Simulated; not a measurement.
# BaThO3 (Pm-3m): reference runs

How does BaThO3 come out in PBE? The cell is run as given and disturbed.

Program: an electronic-structure code. These are calculated values, not measurements. Logs are shortened: lines on timing, memory, paths and dates and some standing lists are left out, and cuts for length are marked.

**1. The crystal as given**

It takes space group Pm-3m (No. 221, cubic). Conventional cell: a = 4.480 Å, b = 4.480 Å, c = 4.480 Å, α = 90.00°, β = 90.00°, γ = 90.00°. Th (site symmetry m-3m) is surrounded by 6 O at 2.24 Å. Around Ba (site symmetry m-3m) lie 12 O at 3.17 Å. O (site symmetry 4/mmm) is surrounded by 2 Th at 2.24 Å.

**2. Single point, PBE**

Input file input.yaml:

```yaml
crystal:
  lattice:
    - [4.48, 0.0, 0.0]
    - [0.0, 4.48, 0.0]
    - [0.0, 0.0, 4.48]
  atoms:
    - { symbol: Th, position: [0.5, 0.5, 0.5] }
    - { symbol: Ba, position: [0.0, 0.0, 0.0] }
    - { symbol: O, position: [0.5, 0.0, 0.5] }
    - { symbol: O, position: [0.0, 0.5, 0.5] }
    - { symbol: O, position: [0.5, 0.5, 0.0] }
hamiltonian:
  xc: pbe
  pseudopotentials: { kind: paw }
kpoints:
  mp_grid: { grid: [6, 6, 6] }
scf:
  occupations: { method: fermi_dirac, width: 0.05 }
output:
  forces: true
  stress: true
  eigenvalues: true
  write_density: true
  write_potential: true
  elf: true
  volumetric_format: npy
```

Potentials or basis: built-in PAW.

Launch:

```sh
dft run input.yaml --threads 2 --pin off --max-ram 5120MiB --backend cpu --events-out ev --progress --plain --runs-dir out
```

Log:

```text
Warning: RAYON_NUM_THREADS=2 ignored (pool sized by the plan → 2); use --threads N
Engine: dft, aarch64-unknown-linux-gnu
Pseudopotentials: kind: paw
Pseudopotential: Th, paw, valence charge 12, recommended cutoff 420 eV (normal), Th.paw
Pseudopotential: Ba, paw, valence charge 10, recommended cutoff 420 eV (normal), Ba.paw
Pseudopotential: O, paw, valence charge 6, recommended cutoff 420 eV (normal), O.paw
Functional definition: PBE
  parameter kappa = 0.804
  parameter beta = 0.06672455060314922
  exchange = pbe_x(kappa = kappa, mu = beta*pi^2/3)
  correlation = pbe_c(beta = beta)
Crystal: 5 atoms, lattice volume = 89.915 Å³
Basis set: ecut = 420 eV, 1791 PW (Γ), exchange–correlation on 60×60×60 points (8 copies of the dense FFT grid, shifted against one another)
Bands: 25, of which v1, the nominal top of the filled ones, is band 20 counted from 1 (19 counted from 0)
Symmetry: 48 space group operations
Space group: Pm-3m (ITA 221), of the structure as read, at distance tolerance 4.5e-5 Å
k-points: 20 of 216
Non-local potential: Th, projectors of the file, l = 0: 3, l = 1: 2, l = 2: 2, l = 3: 3
Non-local potential: Ba, projectors of the file, l = 0: 3, l = 1: 2, l = 2: 2, l = 3: 2
Non-local potential: O, projectors of the file, l = 0: 2, l = 1: 2, l = 2: 1
PAW form: soft (Blöchl's): semilocal exchange-correlation on the pseudo side does not see the compensation charge
PAW one-centre angular grid: Th, 590 points (default); XC on 64 Gauss nodes
PAW one-centre angular grid: Ba, 194 points (default); XC on 64 Gauss nodes
PAW one-centre angular grid: O, 110 points (default); XC on 64 Gauss nodes
Initial density: superposition of atomic densities (neutral atoms: chi_scale 0, normalization atom), corrected by the library's trained network
Initial wavefunctions: pseudopotential atomic-orbital guess
Functional: x = pbe(κ = 0.804, μ = 0.2195149727645171), c = pbe(β = 0.06672455060314922)
SCF iter   1: F=—  HF=-20894.215912 eV  |F-HF|=—  |Δ(HF+E_count)|=         —  Δρ=1.72e-3  dr2=7.99e-4  ethr=1.77e-3  ⟨swp⟩=7.3  Hψ=2801  notcnv=0
preconditioner: auto → Resta (q_TF=auto, 2.384 Å⁻¹)  ε∞=4.3  [insulator: Δε(μ)=2.947 eV  Ē_g=12.992 eV  σ=0.050 eV  W_gap=1.00  n_scr=18 (ndim 8)  ℏωp=23.5 eV  f_vac=0.001  D(μ)=0.00/eV (n_scr^D=0)  ε∞_Penn≈4.3]
SCF iter   2: F=—  HF=-20894.217283 eV  |F-HF|=—  |Δ(HF+E_count)|=   1.37e-3  Δρ=1.05e-3  dr2=8.24e-4  ethr=2.00e-6  ⟨swp⟩=2.1  Hψ=1084  notcnv=0
SCF iter   3: F=—  HF=-20894.217602 eV  |F-HF|=—  |Δ(HF+E_count)|=   3.19e-4  Δρ=7.36e-4  dr2=3.46e-4  ethr=2.00e-6  ⟨swp⟩=2.3  Hψ=829  notcnv=0  defer=3
SCF iter   4: F=—  HF=-20894.217572 eV  |F-HF|=—  |Δ(HF+E_count)|=   3.02e-5  Δρ=2.79e-4  dr2=7.03e-5  ethr=8.65e-7  ⟨swp⟩=2.0  Hψ=777  notcnv=0  defer=3
SCF iter   5: F=—  HF=-20894.217791 eV  |F-HF|=—  |Δ(HF+E_count)|=   2.19e-4  Δρ=1.01e-4  dr2=1.13e-5  ethr=1.76e-7  ⟨swp⟩=2.7  Hψ=817  notcnv=0  defer=3
SCF iter   6: F=—  HF=-20894.217793 eV  |F-HF|=—  |Δ(HF+E_count)|=   2.17e-6  Δρ=3.24e-5  dr2=1.30e-6  ethr=2.83e-8  ⟨swp⟩=2.4  Hψ=786  notcnv=0  defer=3
SCF iter   7: F=—  HF=-20894.217793 eV  |F-HF|=—  |Δ(HF+E_count)|=   4.52e-8  Δρ=1.02e-5  dr2=1.26e-7  ethr=3.25e-9  ⟨swp⟩=2.4  Hψ=744  notcnv=0  defer=3
SCF iter   8: F=-20894.217793 eV  HF=-20894.217793 eV  |F-HF|=2.18e-8  |Δ(HF+E_count)|=   2.37e-8  Δρ=4.55e-6  dr2=2.55e-8  ethr=2.50e-10  ⟨swp⟩=13.1  Hψ=3881  notcnv=0
SCF 1 converged in 8 iterations: F = -20894.217793 eV  dr2 = 2.55e-8
SCF converged after 8 iterations
Free energy (F): -20894.217793 eV
Harris-Foulkes:  -20894.217793 eV  (|F-HF|=2.18e-8)
Internal energy: -20894.217793 eV  (E = F + TS)
E sigma→0 (E₀):  -20894.217793 eV
Fermi energy:    11.852328 eV
--- Per-component energies (eV) ---
  E_band       = -14.903682
  E_kinetic    = 932.046021
  E_local      = -1753.034073  (includes V_loc(G=0)·N_el)
  E_nonlocal   = 361.648631
  E_hartree    = 618.522338
  E_xc         = -784.003894
  E_vxc        = -602.749307  (∫ρ·V_xc dr)
  E_paw        = -17749.195369  (= ΣΔE_a)
  E_vpaw       = -189.873141  (= ΣTr[D̂ρ^β])
  E_aug_tail   = 0.007315  (compensation charges beyond the density's cutoff)
  E_ewald      = -2520.208761
  E_smearing   = -0.000000  (= −TS)
  E_closure    = -0.000000  (closes the sum)
  Σ components = -20894.217793   (vs F -20894.217793, Δ=0.00e0)
--- Forces (eV/Å), atoms counted from 1 ---
  atom   1  Th     0.00000000     0.00000000     0.00000000
  atom   2  Ba    -0.00000000     0.00000000     0.00000000
  atom   3  O      0.00000000    -0.00000000    -0.00000000
  atom   4  O      0.00000000    -0.00000000    -0.00000000
  atom   5  O      0.00000000     0.00000000     0.00000000
  max |Σ_I F_I| component: 5.17e-29 eV/Å
--- Stress (GPa, compression-positive) ---
        9.688238      -0.000000       0.000000
       -0.000000       9.688238       0.000000
        0.000000       0.000000       9.688238
  P = ⅓ Tr σ = 9.6882 GPa (96.882 kbar)
--- Band table (eV; the first three rows and the last of 20) ---
  k-point 0: bands = ["-25.7583", "-16.9241", "-6.5421", "-6.5421", "-6.2850", "-4.8042", "-4.8042", "-4.8042", "-1.9556", "-1.9556", "-1.9556", "8.1299", "8.1299", "8.1299", "8.2010", "8.2010", "8.2010", "10.3200", "10.3200", "10.3200", "13.3154", "13.3154", "13.5416", "13.8145", "13.8145"]
  k-point 1: bands = ["-25.7539", "-16.9211", "-7.2291", "-6.5391", "-6.3939", "-4.7845", "-4.7845", "-3.6980", "-1.9665", "-1.9665", "-1.9261", "7.9652", "7.9937", "8.0210", "8.0210", "8.1304", "8.1304", "9.5853", "10.2556", "10.2556", "13.6438", "13.6513", "13.9355", "14.0957", "14.2349"]
  k-point 2: bands = ["-25.7450", "-16.9150", "-8.0117", "-6.5331", "-6.4682", "-4.7443", "-4.7443", "-2.1901", "-1.9895", "-1.9895", "-1.7458", "7.3171", "7.7511", "7.8507", "7.8507", "7.9649", "7.9649", "8.2825", "10.1474", "10.1474", "14.2731", "14.3377", "14.3574", "15.2028", "15.2028"]
  k-point 19: bands = ["-25.7057", "-16.8803", "-8.2820", "-8.2820", "-8.2820", "-2.2674", "-2.2674", "-2.2674", "-1.0386", "-1.0386", "-1.0386", "6.3480", "6.3480", "6.9096", "6.9096", "6.9096", "7.3901", "9.1624", "9.1624", "9.1624", "14.1691", "14.1691", "14.1691", "15.2105", "16.0237"]
```

Wall time 3.7 s (2 threads of Arm Neoverse V2, shared host); peak memory 0.46 GiB.

Results:

```yaml
Free_energy: -20894.2178 eV
Pressure: 9.7 GPa
Band_gap_on_the_k_mesh: 3.00 eV, direct
```

Levels at points of the mesh, in eV from the valence-band top:
| k point | band 16 | band 17 | band 18 | band 19 | band 20 | band 21 | band 22 | band 23 | band 24 | band 25 |
| --- | --- | --- | --- | --- | --- | --- | --- | --- | --- | --- |
| (0.00, 0.00, 0.00) | -2.12 | -2.12 | 0.00 | 0.00 | 0.00 | 3.00 | 3.00 | 3.22 | 3.49 | 3.49 |
| (0.00, 0.00, -0.50) | -2.47 | -2.47 | -2.43 | -0.22 | -0.22 | 4.30 | 4.41 | 4.43 | 4.74 | 5.59 |
| (0.00, -0.50, -0.50) | -2.95 | -2.05 | -2.05 | -1.20 | -0.36 | 4.36 | 5.10 | 5.47 | 5.47 | 5.56 |
| (-0.50, -0.50, -0.50) | -3.41 | -2.93 | -1.16 | -1.16 | -1.16 | 3.85 | 3.85 | 3.85 | 4.89 | 5.70 |

Caveat: the pressure holds a Pulay correction of +0.4 GPa for the finite cutoff; spin-orbit coupling is left out, which moves the levels of the heavy elements. As with any semilocal functional, this PBE gap is likely too small.

**3. Single point, PBE (atoms moved at random, drawn with an rms of 0.05 Å)**

Input file input.yaml:

```yaml
crystal:
  lattice:
    - [4.48, 0.0, 0.0]
    - [0.0, 4.48, 0.0]
    - [0.0, 0.0, 4.48]
  atoms:
    - { symbol: Th, position: [0.49103, 0.49938, 0.493883] }
    - { symbol: Ba, position: [-0.00429, -0.005184, -0.007422] }
    - { symbol: O, position: [0.505597, 0.003526, 0.501572] }
    - { symbol: O, position: [0.001454, 0.50215, 0.500066] }
    - { symbol: O, position: [0.504809, 0.497664, 0.004241] }
hamiltonian:
  xc: pbe
  pseudopotentials: { kind: paw }
kpoints:
  mp_grid: { grid: [6, 6, 6] }
scf:
  occupations: { method: fermi_dirac, width: 0.05 }
output:
  forces: true
  stress: true
  eigenvalues: true
```

Potentials or basis: built-in PAW.

Launch:

```sh
dft run input.yaml --threads 2 --pin off --max-ram 5120MiB --backend cpu --events-out ev --progress --plain --runs-dir out
```

Log:

```text
Warning: RAYON_NUM_THREADS=2 ignored (pool sized by the plan → 2); use --threads N
Engine: dft, aarch64-unknown-linux-gnu
Pseudopotentials: kind: paw
Pseudopotential: Th, paw, valence charge 12, recommended cutoff 420 eV (normal), Th.paw
Pseudopotential: Ba, paw, valence charge 10, recommended cutoff 420 eV (normal), Ba.paw
Pseudopotential: O, paw, valence charge 6, recommended cutoff 420 eV (normal), O.paw
Functional definition: PBE
  parameter kappa = 0.804
  parameter beta = 0.06672455060314922
  exchange = pbe_x(kappa = kappa, mu = beta*pi^2/3)
  correlation = pbe_c(beta = beta)
Crystal: 5 atoms, lattice volume = 89.915 Å³
Basis set: ecut = 420 eV, 1791 PW (Γ), exchange–correlation on 60×60×60 points (8 copies of the dense FFT grid, shifted against one another)
Bands: 25, of which v1, the nominal top of the filled ones, is band 20 counted from 1 (19 counted from 0)
Symmetry: 1 space group operations
Space group: P1 (ITA 1), of the structure as read, at distance tolerance 4.5e-5 Å
k-points: 112 of 216 (time reversal used)
Non-local potential: Th, projectors of the file, l = 0: 3, l = 1: 2, l = 2: 2, l = 3: 3
Non-local potential: Ba, projectors of the file, l = 0: 3, l = 1: 2, l = 2: 2, l = 3: 2
Non-local potential: O, projectors of the file, l = 0: 2, l = 1: 2, l = 2: 1
PAW form: soft (Blöchl's): semilocal exchange-correlation on the pseudo side does not see the compensation charge
[... 20 lines left out ...]
E sigma→0 (E₀):  -20894.186086 eV
Fermi energy:    11.849994 eV
--- Per-component energies (eV) ---
  E_band       = -14.938847
  E_kinetic    = 932.197942
  E_local      = -1754.206605  (includes V_loc(G=0)·N_el)
  E_nonlocal   = 361.677974
  E_hartree    = 619.032827
  E_xc         = -784.032774
  E_vxc        = -602.790605  (∫ρ·V_xc dr)
  E_paw        = -17749.217692  (= ΣΔE_a)
  E_vpaw       = -189.889342  (= ΣTr[D̂ρ^β])
  E_aug_tail   = 0.007312  (compensation charges beyond the density's cutoff)
  E_ewald      = -2519.645070
  E_smearing   = -0.000000  (= −TS)
  E_closure    = 0.000000  (closes the sum)
  Σ components = -20894.186086   (vs F -20894.186086, Δ=0.00e0)
--- Forces (eV/Å), atoms counted from 1 ---
  atom   1  Th     0.72101537     0.20117813     0.63864096
  atom   2  Ba    -0.15638093     0.02832947    -0.04303726
  atom   3  O      0.04580131    -0.31902808     0.06701163
  atom   4  O     -0.65512269     0.05294129     0.06185104
  atom   5  O      0.04470048     0.03657507    -0.72447441
  max |Σ_I F_I| component: 1.35e-5 eV/Å
--- Stress (GPa, compression-positive) ---
       10.019964      -0.028691      -0.083968
       -0.028691       9.689289       0.002778
       -0.083968       0.002778       9.922659
  P = ⅓ Tr σ = 9.8773 GPa (98.773 kbar)
--- Band table (eV; the first three rows and the last of 112) ---
  k-point 0: bands = ["-25.7558", "-16.9228", "-6.6344", "-6.5779", "-6.3029", "-4.7881", "-4.7537", "-4.7183", "-1.9547", "-1.9545", "-1.9528", "8.1125", "8.1183", "8.1240", "8.1906", "8.1929", "8.1969", "10.2964", "10.3042", "10.3292", "13.3121", "13.3189", "13.5340", "13.8239", "13.8391"]
  k-point 1: bands = ["-25.7513", "-16.9198", "-7.2653", "-6.5986", "-6.4061", "-4.7682", "-4.7185", "-3.6678", "-1.9670", "-1.9657", "-1.9217", "7.9454", "7.9769", "8.0131", "8.0193", "8.1206", "8.1266", "9.5883", "10.2423", "10.2596", "13.6392", "13.6484", "13.9434", "14.0801", "14.2559"]
  k-point 2: bands = ["-25.7425", "-16.9138", "-8.0310", "-6.5956", "-6.4781", "-4.7287", "-4.6790", "-2.1844", "-1.9899", "-1.9887", "-1.7378", "7.2971", "7.7412", "7.8362", "7.8416", "7.9534", "7.9627", "8.3151", "10.1392", "10.1542", "14.2759", "14.3322", "14.3514", "15.1861", "15.2109"]
  k-point 111: bands = ["-25.7033", "-16.8790", "-8.3094", "-8.2908", "-8.2716", "-2.2716", "-2.2712", "-2.2665", "-1.0431", "-1.0384", "-1.0259", "6.3618", "6.3669", "6.9082", "6.9125", "6.9239", "7.3855", "9.1407", "9.1482", "9.1572", "14.1753", "14.1809", "14.1826", "15.2059", "16.0304"]
```

Wall time 15 s (2 threads of Arm Neoverse V2, shared host); peak memory 0.55 GiB.

Results:

```
Free energy            : -20894.1861 eV
Pressure               : 9.9 GPa
Largest force          : 0.984 eV/Å
Band gap on the k mesh : 2.98 eV, direct
```

Forces in eV/Å, atoms in the order of the input:
```
Th   0.721  0.201  0.639
Ba  -0.156  0.028 -0.043
O    0.046 -0.319  0.067
O   -0.655  0.053  0.062
O    0.045  0.037 -0.724
```

Stress tensor (GPa, compression positive):
```
10.02 -0.03 -0.08
-0.03  9.69  0.00
-0.08  0.00  9.92
```

Levels at points of the mesh, in eV from the valence-band top:
```
              k point  band 18  band 19  band 20  band 21  band 22  band 23
   (0.00, 0.00, 0.00)    -0.03    -0.03     0.00     2.98     2.99     3.20
  (0.00, 0.00, -0.50)    -2.40    -0.23    -0.22     4.28     4.40     4.41
  (0.00, -0.50, 0.00)    -2.42    -0.25    -0.22     4.28     4.39     4.41
 (0.00, -0.50, -0.50)    -2.07    -1.22    -0.37     4.34     5.08     5.41
  (-0.50, 0.00, 0.00)    -2.42    -0.22    -0.22     4.29     4.40     4.41
 (-0.50, 0.00, -0.50)    -2.04    -1.23    -0.35     4.32     5.08     5.38
 (-0.50, -0.50, 0.00)    -2.06    -1.22    -0.36     4.33     5.08     5.40
(-0.50, -0.50, -0.50)    -1.19    -1.18    -1.17     3.85     3.85     3.85
```

Caveat: the pressure holds a Pulay correction of +0.4 GPa for the finite cutoff; spin-orbit coupling is left out, which moves the levels of the heavy elements. A k mesh can miss the band edges.
